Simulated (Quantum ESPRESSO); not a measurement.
# NiO2 under changes of volume

One of the cells (10.348 Å³/atom); the others are scaled copies at fixed shape and fractional positions:

```
CELL_PARAMETERS angstrom
2.43770 -1.40705 0.00000
2.43770 1.40705 0.00000
-1.60732 0.00000 4.52531
ATOMIC_POSITIONS crystal
Ni 0.00000 0.00000 0.00000
O 0.26200 0.26200 0.76900
O 0.73800 0.73800 0.23100
```

- Program: Quantum ESPRESSO 7.5
- Functional: PBEsol
- Potentials or basis: GBRV 1.5 PBEsol
- Cutoff: 612 eV
- Density cutoff: 4898 eV
- k mesh: 11 × 11 × 6
- Occupations: fermi-dirac, width 0.05 eV
- Spin: collinear spin, ferromagnetic start
- Starting moments: [1.0, 0.0, 0.0] μB

```tsv
volume (Å³/atom)	energy over the lowest point (meV/atom)	pressure (GPa)	gap on the mesh (eV)
9.727	0.00	-6.8	0.76
9.934	11.01	-10.7	0.74
10.141	26.74	-14.1	0.72
10.348	46.64	-17.1	0.71
10.555	?	?	?
10.762	96.98	-22.1	0.67
10.969	126.61	-24.1	0.66
```

What does the run at 10.555 Å³/atom give?

Energy over the lowest point 70.19 meV/atom; pressure -19.8 GPa; gap on the mesh 0.69 eV.

Worked out: A Birch-Murnaghan fit of order 3 (a polynomial in V^(-2/3)) to the other rows has no minimum within the range. It gives 70.20 meV/atom at 10.555 Å³/atom, against the run's 70.19, and -dE/dV = -19.5 GPa, against -19.8. A straight line through the other rows of the gap, of slope -0.839 eV per unit of ln V, gives 0.69 eV, against the run's 0.69.

Energies are extrapolated to zero smearing.

Caveats: an odd mesh through Γ misses points on the zone boundary, where band edges often lie.

Timing: 7 timed runs behind this (PBEsol single point; inputs of 3 atoms) took 83 s to 1.7 min of wall time each (median 85 s), on 2 MPI ranks of Intel Xeon Platinum 8559C (Emerald Rapids). Launch command: `OMP_NUM_THREADS=1 mpirun -n 2 pw.x -nk 2 -in pw.in > pw.out`. The hosts were shared with other jobs.
